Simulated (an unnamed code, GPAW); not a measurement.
GaAgS₂: GLLB-SC, run from Python

These are simulated results from GPAW 26.7.0, not measurements. The cell began as a measured structure and was relaxed with r2SCAN in plane waves (unnamed code). All runs are without spin polarisation.

It is tetragonal, I-42d (No. 122); conventional cell a = 5.756 Å, c = 10.393 Å, 21.52 Å³ an atom. Ga is surrounded by 4 S at 2.29 Å; Ag is surrounded by 4 S at 2.56 Å; S is surrounded by 2 Ga at 2.29 Å and 2 Ag at 2.56 Å.

GLLB-SC is a model potential. Its fundamental gap is the Kohn-Sham gap plus a derivative discontinuity, which the script evaluates at the band edges among the listed k points. Its total energy isn't variational and serves nothing here.

run.py reads:

```python
import json
from ase import Atoms
from gpaw import GPAW, PW, FermiDirac

atoms = Atoms(['Ga', 'Ga', 'Ag', 'Ag', 'S', 'S', 'S', 'S'],
              cell=[[-2.87788448, 2.87788448, 5.19640558], [2.87788448, -2.87788448, 5.19640558], [2.87788448, 2.87788448, -5.19640558]],
              scaled_positions=[[0.5, 0.5, 0.0], [0.25, 0.75, 0.5], [0.0, 0.0, 0.0], [0.75, 0.25, 0.5], [0.375, 0.414309084, 0.539309084], [0.585690916, 0.125, 0.960690916], [0.875, 0.835690916, 0.460690916], [0.164309084, 0.625, 0.039309084]],
              pbc=True)
calc = GPAW(mode=PW(400), xc='GLLBSC', kpts={'size': (4, 4, 4), 'gamma': True},
            occupations=FermiDirac(0.02), maxiter=100, legacy_gpaw=True, txt='gpaw.txt')
atoms.calc = calc
res = {'energy': atoms.get_potential_energy(force_consistent=True)}
res['electrons'] = calc.get_number_of_electrons()
res['k'] = calc.get_ibz_k_points().tolist()
res['levels'] = [calc.get_eigenvalues(kpt=i).tolist() for i in range(len(res['k']))]
points = [[0.0, 0.0, 0.0], [0.0, 0.0, 0.5], [0.25, 0.25, 0.25], [0.0, 0.5, 0.0], [0.5, 0.5, -0.5], [0.32668, 0.67332, -0.32668], [-0.32668, 0.32668, 0.32668], [-0.153359, 0.153359, 0.5], [0.5, 0.5, -0.153359]]
bands = calc.fixed_density(kpts=points, symmetry='off', nbands=round(res['electrons']) // 2 + 6, convergence={'bands': -2}, txt='bands.txt')
res['points'] = [bands.get_eigenvalues(kpt=i).tolist() for i in range(len(points))]
homo, lumo = bands.get_homo_lumo()
potential = calc.hamiltonian.xc.response.calculate_discontinuity_potential(homo, lumo)
res['discontinuity'] = bands.hamiltonian.xc.response.calculate_discontinuity(potential)
json.dump(res, open('results.json', 'w'))
print('free energy (eV):', round(res['energy'], 5))
```

Command: `python run.py`.

The log gpaw.txt, trimmed of paths, versions and times, then the last line on the terminal. An iter line gives the energy in eV and the logarithms of the changes of orbitals (plane waves alone) and density (c: converged):

```
___ ___ ___ _ _ _
 |   |   |_  | | | |

 | | | | | . | | | |

 |__ |  _|___|_____|  26.7.0
 |___|_|

Input parameters:
  kpts: {gamma: True,
         size: (4, 4, 4)}
  maxiter: 100
  mode: {ecut: 400.0,
         name: pw}
  occupations: {fixmagmom: False,
                name: fermi-dirac,
                width: 0.02}
  xc: GLLBSC

System changes: positions, numbers, cell, pbc, initial_charges, initial_magmoms

Initialize ...

species:
  Ga:
    name:    Gallium
    Z:       31.0
    valence: 3
    core:    28
    charge:  0.0  # [|e|]
    compensation charges:
      type: gauss
      rc: 0.37  # [Å]
      lmax: 2
    cutoffs:
      filter: 2.06  # [Å]
      core: 4.02  # [Å]
    projectors
    | kind |    occ | energy [eV] | rcut [Å] |

    |------|--------|-------------|----------|

    |   4s |  2.000 |      -9.380 |    1.164 |

    |   4p |  1.000 |      -3.146 |    1.164 |

    |    s |        |      17.831 |    1.164 |

    |    p |        |      24.065 |    1.164 |

    |    d |        |       0.000 |    1.164 |

    Using partial waves for Ga as LCAO basis

  Ag:
    name:    Silver
    Z:       47.0
    valence: 17
    core:    30
    charge:  0.0  # [|e|]
    compensation charges:
      type: gauss
      rc: 0.40  # [Å]
      lmax: 2
    cutoffs:
      filter: 2.35  # [Å]
      core: 2.19  # [Å]
    projectors
    | kind |    occ | energy [eV] | rcut [Å] |

    |------|--------|-------------|----------|

    |   5s |  1.000 |      -6.187 |    1.286 |

    |   4p |  6.000 |     -60.965 |    1.328 |

    |   5p |  0.000 |      -1.933 |    1.328 |

    |   4d | 10.000 |      -9.899 |    1.180 |

    |    s |        |      21.024 |    1.286 |

    |    d |        |      17.313 |    1.180 |

    Using partial waves for Ag as LCAO basis

  S:
    name:    Sulfur
    Z:       16.0
    valence: 6
    core:    10
    charge:  0.0  # [|e|]
    compensation charges:
      type: gauss
      rc: 0.24  # [Å]
      lmax: 2
    cutoffs:
      filter: 1.77  # [Å]
      core: 1.66  # [Å]
    projectors
    | kind |    occ | energy [eV] | rcut [Å] |

    |------|--------|-------------|----------|

    |   3s |  2.000 |     -20.260 |    0.974 |

    |   3p |  4.000 |     -10.120 |    0.979 |

    |    s |        |       6.952 |    0.974 |

    |    p |        |      17.091 |    0.979 |

    |    d |        |       0.000 |    0.900 |

    Using partial waves for S as LCAO basis

Reference energy: -438103.541833  # eV

Spin-paired calculation

Convergence criteria:
 Maximum [total energy] change in last 3 cyles: 0.0005 eV / valence electron
 Maximum integral of absolute [dens]ity change: 0.0001 electrons / valence electron
 Maximum integral of absolute [eigenst]ate change: 4e-08 eV^2 / valence electron
 Maximum number of scf [iter]ations: 100
 (Square brackets indicate name in SCF output, whereas a 'c' in
 the SCF output indicates the quantity has converged.)

Symmetries present (total): 4

  ( 1  0  0)  ( 0  1  0)  ( 0  0  1)  (-1 -1 -1)
  ( 0  1  0)  ( 1  0  0)  (-1 -1 -1)  ( 0  0  1)
  ( 0  0  1)  (-1 -1 -1)  ( 0  1  0)  ( 1  0  0)

64 k-points: 4 x 4 x 4 Monkhorst-Pack grid + [1/8,1/8,1/8]
14 k-points in the irreducible part of the Brillouin zone
       k-points in crystal coordinates                weights
   0:     0.00000000    0.00000000    0.00000000          1/64
   1:     0.25000000   -0.25000000    0.00000000          4/64
   2:     0.25000000   -0.25000000    0.25000000          4/64
   3:     0.25000000    0.00000000    0.00000000          8/64
   4:     0.25000000    0.25000000   -0.25000000          2/64
   5:     0.25000000    0.25000000    0.25000000          2/64
   6:     0.50000000    0.00000000    0.25000000          8/64
   7:     0.50000000    0.00000000    0.50000000          4/64
   8:     0.50000000    0.25000000    0.00000000          8/64
   9:     0.50000000    0.25000000    0.25000000          8/64
          ...
  13:     0.50000000    0.50000000    0.50000000          1/64

Wave functions: Plane wave expansion
  Cutoff energy: 400.000 eV
  Number of coefficients (min, max): 3104, 3142
  Pulay-stress correction: 0.000000 eV/Ang^3 (de/decut=0.000000)
  Using FFTW library
  ScaLapack parameters: grid=1x1, blocksize=None
  Wavefunction extrapolation:
    Improved wavefunction reuse through dual PAW basis

Occupation numbers: Fermi-Dirac:
  width: 0.0200  # eV

Eigensolver
   Davidson(niter=2)

Densities:
  Coarse grid: 32*32*32 grid
  Fine grid: 64*64*64 grid
  Total Charge: 0.000000

Density mixing:
  Method: separate
  Backend: msr1
  Linear mixing parameter: 0.05
  old densities: 10
  Width of damping distribution: 1.1
  Damping of long wavelength oscillations: 20

Hamiltonian:
  XC and Coulomb potentials evaluated on a 64*64*64 grid
  Using the GLLBSC Exchange-Correlation functional
  External potential:
    NoExternalPotential

XC parameters: GLLBSC functional being used consists of
  -----------------------------------------------------------------------
  | Weight | Module     | Description                                   |

  -----------------------------------------------------------------------
  |  1.000 | SCREENING  | GGA_X_PBE_SOL with 2 nearest neighbor stencil |

  |  1.000 | RESPONSE   | eps=0.0500 eV                                 |

  |  1.000 | XC         | GGA_C_PBE_SOL with 2 nearest neighbor stencil |

  -----------------------------------------------------------------------

Total number of cores used: 1

Number of atoms: 8
Number of atomic orbitals: 48
Number of bands in calculation: 43
Number of valence electrons: 64
Bands to converge: occupied

... initialized

Initializing position-dependent things.

Density initialized from atomic densities
Creating initial wave functions:
  43 bands from LCAO basis set
Positions:
   0 Ga     0.000000    0.000000    5.196406    ( 0.0000,  0.0000,  0.0000)
   1 Ga     2.877884    0.000000    2.598203    ( 0.0000,  0.0000,  0.0000)
   2 Ag     0.000000    0.000000    0.000000    ( 0.0000,  0.0000,  0.0000)
   3 Ag     0.000000    2.877884    2.598203    ( 0.0000,  0.0000,  0.0000)
   4 S      1.665196    1.438942    1.299101    ( 0.0000,  0.0000,  0.0000)
   5 S      1.438942    4.090573   -1.299101    ( 0.0000,  0.0000,  0.0000)
   6 S      1.212688    1.438942    6.495507    ( 0.0000,  0.0000,  0.0000)
   7 S      1.438942   -1.212688    3.897304    ( 0.0000,  0.0000,  0.0000)

Unit cell:
           periodic     x           y           z      points  spacing
  1. axis:    yes   -2.877884    2.877884    5.196406    32     0.1573
  2. axis:    yes    2.877884   -2.877884    5.196406    32     0.1573
  3. axis:    yes    2.877884    2.877884   -5.196406    32     0.1272

  Lengths:   6.600536   6.600536   6.600536
  Angles:  128.301131 128.301131  76.137713

Effective grid spacing dv^(1/3) = 0.1738

iter:   1   -37.518013
iter:   2   -35.573463   -0.93  -1.09
iter:   3   -35.100526   -1.33  -1.16
iter:   4   -34.267703   -1.73  -1.35
iter:   5   -34.352900   -2.74  -1.57
iter:   6   -34.409948   -2.25  -1.65
iter:   7   -34.415011   -3.20  -1.90
iter:   8   -34.431457c  -3.21  -2.02
iter:   9   -34.478264   -3.51  -2.24
iter:  10   -34.506229   -3.61  -2.47
iter:  11   -34.514586   -4.48  -3.05
iter:  12   -34.509089c  -5.50  -3.30
iter:  13   -34.508694c  -6.03  -3.75
iter:  14   -34.508704c  -7.34  -4.39c
iter:  15   -34.508573c  -7.21  -4.60c
iter:  16   -34.508500c  -7.91c -4.47c

Converged after 16 iterations.

Energy contributions relative to reference atoms: (reference = -438103.541833)

Kinetic:       +117.357623
Potential:     -109.357081
External:        +0.000000
XC:             -43.461106
Entropy (-ST):   -0.000000
Local:           +0.952064
SIC:             +0.000000
--------------------------
Free energy:    -34.508500
Extrapolated:   -34.508500

GLLBSC response reference energy: 2.73764 eV (from HOMO)

Showing only first 2 kpts
 Kpt  Band  Eigenvalues  Occupancy
  0    30      2.50758    2.00000
  0    31      2.73767    2.00000
  0    32      4.37008    0.00000
  0    33      6.09615    0.00000

  1    30      2.25356    2.00000
  1    31      2.32658    2.00000
  1    32      5.69871    0.00000
  1    33      6.56286    0.00000

Fermi level: 3.63814

Gap: 1.632 eV
Transition (v -> c):
  (s=0, k=0, n=31, [0.00, 0.00, 0.00]) -> (s=0, k=0, n=32, [0.00, 0.00, 0.00])
No difference between direct/indirect transitions

free energy (eV): -34.5085
```

The gap in the log is over the mesh alone; results.json adds the listed points. GLLB-SC gives a gap of 2.31 eV (1.632 eV Kohn-Sham over the listed points plus 0.679 eV discontinuity). On the same cell, plane-wave PBE (unnamed code, 6×6×6 k points and the special points) gives a gap of 1.09 eV and r2SCAN a gap of 1.57 eV; on shared hosts these took about 25 and 55 core-seconds on the 8-atom cell. Semilocal gaps usually lie below measured ones.

The runs are scalar-relativistic, without spin-orbit coupling.
